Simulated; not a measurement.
Crystal: GeS.

```
Ge S
1.0
     1.93412   -5.52900    0.00000
     1.93412    5.52900    0.00000
     0.00000    0.00000    3.86175
Ge S
2 2
Direct
  0.13830 0.86170 0.25000
  0.86170 0.13830 0.75000
  0.35090 0.64910 0.25000
  0.64910 0.35090 0.75000
```

Measurements of this composition are mostly on another form, of space group No. 62.

* Program: an electronic-structure code
* Task: single point
* Functional: PBE
* Potentials or basis: built-in PAW
* Cutoff: 420 eV (not typed: the program's choice for these potentials)
* k mesh: 7 × 7 × 7
* Occupations: fermi-dirac, width 0.05 eV
* Spin: no spin polarisation

On this cell: pressure 1.6 GPa; largest force 0.247 eV/Å; band gap on the k mesh 0.79 eV, indirect (least direct gap 1.38 eV).

The same run follows on a disturbed copy (atoms moved at random, drawn with an rms of 0.05 Å):

```xyz
4
Lattice="1.9341 -5.5290 0.0000 1.9341 5.5290 0.0000 0.0000 0.0000 3.8618" Properties=species:S:1:pos:R:3 pbc="T T T"
Ge    1.9200    4.0195    0.9752
Ge    1.9058   -3.9532    2.8386
S     1.9820    1.6717    0.9889
S     1.9937   -1.6945    2.8984
```

Question: What changes?

Answer: The energy moves by +12.9 meV/atom; pressure 3.1 GPa; largest force 1.103 eV/Å; band gap on the k mesh 0.95 eV, indirect (least direct gap 1.36 eV).

Forces in eV/Å, atoms in the order of the input:
```
Ge  -0.078  0.196 -0.054
Ge  -0.077 -1.019 -0.028
S    0.095 -0.274 -0.016
S    0.061  1.097  0.099
```

Stress tensor (GPa, compression positive):
```
 1.74 -0.08  0.05
-0.08  5.86  0.15
 0.05  0.15  1.58
```

Caveats: odd divisions of the mesh miss points on the zone boundary, where band edges often lie, so the gap on the mesh can be too wide.

A k mesh can miss the band edges.

Cost: of two timed runs behind this (PBE single point; inputs of 4 atoms), the shorter needed 2.9 s of wall time and the longer 12 s, on 2 threads of Arm Neoverse V2. Launch command: `dft run input.yaml --threads 2 --pin off --max-ram 5120MiB --backend cpu --events-out ev --progress --plain --runs-dir out`. The hosts were shared, so the times are rough. The program was a development build.
